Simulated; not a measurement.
LaTiNO2 (I2_12_12_1) from a database of computed structures at its r2SCAN geometry, run in a plane-wave code at 4 levels of theory. Calculated for a static, non-magnetic cell.

The PBE+SOC input:
```yaml
crystal:
  lattice:
    - [-2.8069230777, 2.8143021587, 3.8892271818]
    - [2.8069230777, -2.8143021587, 3.8892271818]
    - [2.8069230777, 2.8143021587, -3.8892271818]
  atoms:
    - { symbol: La, position: [0.992861653, 0.75, 0.742861653] }
    - { symbol: La, position: [0.507138347, 0.25, 0.757138347] }
    - { symbol: Ti, position: [0.25, 0.5197487019, 0.2697487019] }
    - { symbol: Ti, position: [0.75, 0.9802512981, 0.2302512981] }
    - { symbol: "N", position: [0.9651275286, 0.7151275286, 0.25] }
    - { symbol: "N", position: [0.5348724714, 0.7848724714, 0.75] }
    - { symbol: O, position: [0.4274120455, 0.75, 0.1774120455] }
    - { symbol: O, position: [0.0725879545, 0.25, 0.3225879545] }
    - { symbol: O, position: [0.9561927645, 0.2061927645, 0.75] }
    - { symbol: O, position: [0.5438072355, 0.2938072355, 0.25] }
kpoints:
  mp_grid: { grid: [6, 6, 6] }
  band_path:
    path:
      - [0.0, 0.0, 0.0]
      - [0.5, 0.5, -0.5]
      - [0.3802190151, 0.6197809849, -0.3802190151]
      - [-0.3802190151, 0.3802190151, 0.3802190151]
      - [0.380904577, -0.380904577, 0.380904577]
      - [0.619095423, 0.380904577, -0.380904577]
      - [0.0, 0.5, 0.0]
      - [0.25, 0.25, 0.25]
      - [0.5, 0.0, 0.0]
      - [0.494792, 0.494792, -0.494792]
      - [0.2, 0.2, -0.2]
    npoints: 1
hamiltonian:
  xc: pbe
scf:
  occupations: { method: fixed }
  n_extra_bands: 12
magnetization:
  noncollinear: true
  spin_orbit: true
output:
  forces: true
  stress: true
  eigenvalues: true
```

Main results, then, where recorded, the levels near the gap in eV from the Fermi energy (columns number the bands from 0), one row a point of the path (Γ, X, F₂, Σ₀, Y₀, U₀, R, W, S, Γ–X (0.99), Γ–X (0.40)):
```
Crystal: 10 atoms, lattice volume = 122.892 Å³
Symmetry: 4 space group operations + 4 with time reversal
Magnetic group: BNS 24.54 (UNI 152)
```
```
Basis set: ecut = 420 eV, 2413 PW (Γ)
Bands: 92, of which v1, the nominal top of the filled ones, is band 80 counted from 1 (79 counted from 0)
k-points: 46 of 216 (time reversal used)
Free energy (F): -20565.005568 eV
Fermi energy:    12.554701 eV
--- Forces (eV/Å), atoms counted from 1 ---
  atom   1  La      0.00000    -0.02643      0.00000
  atom   2  La      0.00000      0.02643      0.00000
  atom   3  Ti    -0.04175      0.00000      0.00000
  atom   4  Ti      0.04175      0.00000      0.00000
  atom   5  N       0.00000      0.00000    -0.05421
  atom   6  N       0.00000      0.00000      0.05421
  atom   7  O       0.00000    -0.09003      0.00000
  atom   8  O       0.00000      0.09003      0.00000
  atom   9  O       0.00000      0.00000    -0.08209
  atom  10  O       0.00000      0.00000      0.08209
--- Stress (GPa, compression-positive) ---
        2.790162       0.000000       0.000000
        0.000000       2.835093       0.000000
        0.000000       0.000000       2.683820
  P = ⅓ Tr σ = 2.7697 GPa (27.697 kbar)
```

The PBE+SOC gap is indirect, 1.32 eV (Γ–X (0.67 of the way from Γ) to Γ), below the direct gap of 1.37 eV at Γ–X (0.40 of the way from Γ).

**Question.** In the first input these blocks are replaced (the band path and keys that only write files left aside):
```yaml
hamiltonian:
  xc: r2scan
scf:
  occupations: { method: fixed }
  n_extra_bands: 6
```
(magnetization left out)
What comes out?

**Answer.**
```
Basis set: ecut = 500 eV, 3103 PW (Γ)
Bands: 46, of which v1, the nominal top of the filled ones, is band 40 counted from 1 (39 counted from 0)
k-points: 46 of 216 (time reversal used)
Free energy (F): -20601.611533 eV
Fermi energy:    12.398115 eV
--- Forces (eV/Å), atoms counted from 1 ---
  atom   1  La      0.00000      0.00020      0.00000
  atom   2  La      0.00000    -0.00020      0.00000
  atom   3  Ti    -0.00007      0.00000      0.00000
  atom   4  Ti      0.00007      0.00000      0.00000
  atom   5  N       0.00000      0.00000      0.00005
  atom   6  N       0.00000      0.00000    -0.00005
  atom   7  O       0.00000    -0.00004      0.00000
  atom   8  O       0.00000      0.00004      0.00000
  atom   9  O       0.00000      0.00000      0.00010
  atom  10  O       0.00000      0.00000    -0.00010
--- Stress (GPa, compression-positive) ---
        0.002179       0.000000       0.000000
        0.000000       0.004375       0.000000
        0.000000       0.000000       0.002229
  P = ⅓ Tr σ = 0.0029 GPa (0.029 kbar)
```
```tsv
band_37	band_38	band_39	band_40	band_41	band_42
-0.503	-0.483	-0.053	1.604	1.669	1.752
-1.214	-0.765	-0.004	1.683	2.849	3.155
-1.503	-1.434	-0.235	2.102	2.878	3.036
-1.503	-1.434	-0.235	2.102	2.878	3.036
-1.629	-1.111	-0.374	2.285	2.909	3.164
-1.629	-1.111	-0.374	2.285	2.909	3.164
-1.432	-0.966	-0.424	2.524	2.688	2.700
-1.479	-0.973	-0.973	2.483	2.483	3.260
-0.932	-0.895	-0.825	2.633	2.646	3.055
-1.214	-0.765	-0.004	1.683	2.849	3.155
-0.961	-0.602	-0.004	1.646	2.187	2.324
```
The r2SCAN gap is indirect, 1.60 eV (Γ–X (0.67 of the way from Γ) to Γ), below the direct gap of 1.65 eV at Γ–X (0.33 of the way from Γ). The mean stress is close to zero (0.00 GPa).

**Question.** Another run on the same cell gave
```
Basis set: ecut = 420 eV, 2413 PW (Γ)
Bands: 46, of which v1, the nominal top of the filled ones, is band 40 counted from 1 (39 counted from 0)
k-points: 18 of 64 (time reversal used)
hybrid outer 1: dexx = +8.518e-2 eV, tail = 2.47e-4 eV
hybrid outer 2: dexx = +1.000e-5 eV, tail = 8.32e-8 eV, Δε = 3.80e-3 eV, ΔF = 2.11e-2 eV/Å
hybrid outer 3: dexx = +6.292e-9 eV, tail = 4.12e-9 eV, Δε = 1.27e-4 eV, ΔF = 4.02e-4 eV/Å
Free energy (F): -20561.793868 eV
Fermi energy:    12.008961 eV
--- Forces (eV/Å), atoms counted from 1 ---
  atom   1  La      0.00000    -0.03757      0.00000
  atom   2  La      0.00000      0.03757      0.00000
  atom   3  Ti      0.18122      0.00000      0.00000
  atom   4  Ti    -0.18122      0.00000      0.00000
  atom   5  N       0.00000      0.00000      0.02397
  atom   6  N       0.00000      0.00000    -0.02397
  atom   7  O       0.00000    -0.01368      0.00000
  atom   8  O       0.00000      0.01368      0.00000
  atom   9  O       0.00000      0.00000    -0.02260
  atom  10  O       0.00000      0.00000      0.02260
--- Stress (GPa, compression-positive) ---
       -2.380678       0.000000       0.000000
        0.000000      -2.880391       0.000000
        0.000000       0.000000      -2.275612
  P = ⅓ Tr σ = -2.5122 GPa (-25.122 kbar)
```
```tsv
band_37	band_38	band_39	band_40	band_41	band_42
-0.659	-0.583	-0.022	2.291	2.441	2.541
-1.505	-0.978	-0.031	2.453	3.767	4.127
-1.787	-1.694	-0.273	2.911	3.798	4.031
-1.787	-1.694	-0.273	2.911	3.798	4.031
-1.931	-1.319	-0.443	3.113	3.851	4.186
-1.931	-1.319	-0.443	3.113	3.851	4.186
-1.610	-1.107	-0.444	3.341	3.602	3.619
-1.775	-1.103	-1.103	3.400	3.400	4.228
-1.077	-0.985	-0.954	3.545	3.555	4.006
-1.505	-0.978	-0.031	2.453	3.767	4.127
-1.070	-0.790	0.004	2.362	3.027	3.184
```
Which level of theory and mesh gave it?

**Answer.** It is HSE06, judged by the exchange loop and the size of the gap (a near hybrid could fit too), on 4×4×4; the blocks that differ from the first input, but for the band path:
```yaml
kpoints:
  mp_grid: { grid: [4, 4, 4] }
hamiltonian:
  xc: hse06
scf:
  occupations: { method: fixed }
  n_extra_bands: 6
```
(magnetization left out)
With HSE06 the valence top lies at Γ–X (0.40 of the way from Γ) and the conduction bottom at Γ, 2.29 eV higher; the smallest vertical gap, at Γ, is 2.31 eV. The mean pressure at these positions is -2.5 GPa, compression counted positive. The stress of a hybrid is loosely converged here.

**Question.** In the first input these blocks are replaced (the band path and keys that only write files left aside):
```yaml
kpoints:
  mp_grid: { grid: [4, 4, 4] }
hamiltonian:
  xc: pbe0
scf:
  occupations: { method: fixed }
  n_extra_bands: 6
```
(magnetization left out)
What comes out?

**Answer.**
```
Basis set: ecut = 420 eV, 2413 PW (Γ)
Bands: 46, of which v1, the nominal top of the filled ones, is band 40 counted from 1 (39 counted from 0)
k-points: 18 of 64 (time reversal used)
Exchange kernel: α = 0.2500, full range, Wigner–Seitz truncation, v(0) = 13710.3063 eV·Å³, q-mesh 4×4×4
hybrid outer 1: dexx = +1.184e-1 eV, tail = 2.65e-4 eV
hybrid outer 2: dexx = +1.197e-5 eV, tail = 1.15e-7 eV, Δε = 5.64e-3 eV, ΔF = 2.33e-2 eV/Å
hybrid outer 3: dexx = +1.269e-8 eV, tail = 7.05e-9 eV, Δε = 1.92e-4 eV, ΔF = 4.47e-4 eV/Å
Free energy (F): -20560.572906 eV
Fermi energy:    11.655065 eV
--- Forces (eV/Å), atoms counted from 1 ---
  atom   1  La      0.00000    -0.02933      0.00000
  atom   2  La      0.00000      0.02933      0.00000
  atom   3  Ti      0.20397      0.00000      0.00000
  atom   4  Ti    -0.20397      0.00000      0.00000
  atom   5  N       0.00000      0.00000      0.03294
  atom   6  N       0.00000      0.00000    -0.03294
  atom   7  O       0.00000    -0.00613      0.00000
  atom   8  O       0.00000      0.00613      0.00000
  atom   9  O       0.00000      0.00000    -0.01273
  atom  10  O       0.00000      0.00000      0.01273
--- Stress (GPa, compression-positive) ---
       -2.384444       0.000000       0.000000
        0.000000      -2.847980       0.000000
        0.000000       0.000000      -2.231310
  P = ⅓ Tr σ = -2.4879 GPa (-24.879 kbar)
```
```tsv
band_37	band_38	band_39	band_40	band_41	band_42
-0.668	-0.594	-0.014	2.993	3.151	3.250
-1.530	-0.990	-0.037	3.157	4.503	4.855
-1.817	-1.719	-0.284	3.625	4.532	4.770
-1.817	-1.719	-0.284	3.625	4.532	4.770
-1.961	-1.340	-0.460	3.832	4.586	4.927
-1.961	-1.340	-0.460	3.832	4.586	4.927
-1.638	-1.133	-0.449	4.061	4.332	4.351
-1.800	-1.125	-1.125	4.128	4.128	4.963
-1.102	-1.004	-0.974	4.274	4.283	4.740
-1.530	-0.990	-0.037	3.157	4.503	4.855
-1.085	-0.799	0.007	3.065	3.749	3.909
```
The PBE0 gap is indirect, 2.99 eV (Γ–X (0.40 of the way from Γ) to Γ), below the direct gap of 3.01 eV at Γ. With the atoms held, the mean pressure is -2.5 GPa (compression positive). The stress of a hybrid is loosely converged here.

Small level splittings and stresses of the hybrids carry the error of their coarser meshes.

Totals of different functionals, or with and without spin-orbit coupling, can't be compared.

Only the levels marked +SOC include spin-orbit coupling.

The meshes of the hybrids are coarse, so their gaps aren't converged to the digits shown.

Time and hardware: 7 timed runs behind this (inputs of 10 atoms) took 23 s to 2.7 min of wall time each (median 79 s), on 2 threads of AMD EPYC 7R13 (Zen 3), plus one NVIDIA H100 GPU for 3 of the runs. For example: PBE band structure, 23 s on 2 threads; r2SCAN single point, 26 s on 2 threads; PBE relaxation, 79 s on 2 threads; HSE06 single point, 89 s on one NVIDIA H100 GPU, with 2 threads; PBE0 single point, 2 min on one NVIDIA H100 GPU, with 2 threads; r2SCAN relaxation, 2.7 min on 2 threads. Launch command of the longest: `dft run input.yaml --threads 2 --pin off --max-ram 20275MiB --backend cpu --events-out ev --progress --plain --runs-dir out`. Each time covers all that its run computed. The hosts were shared, so the times are rough. The program was a development build.
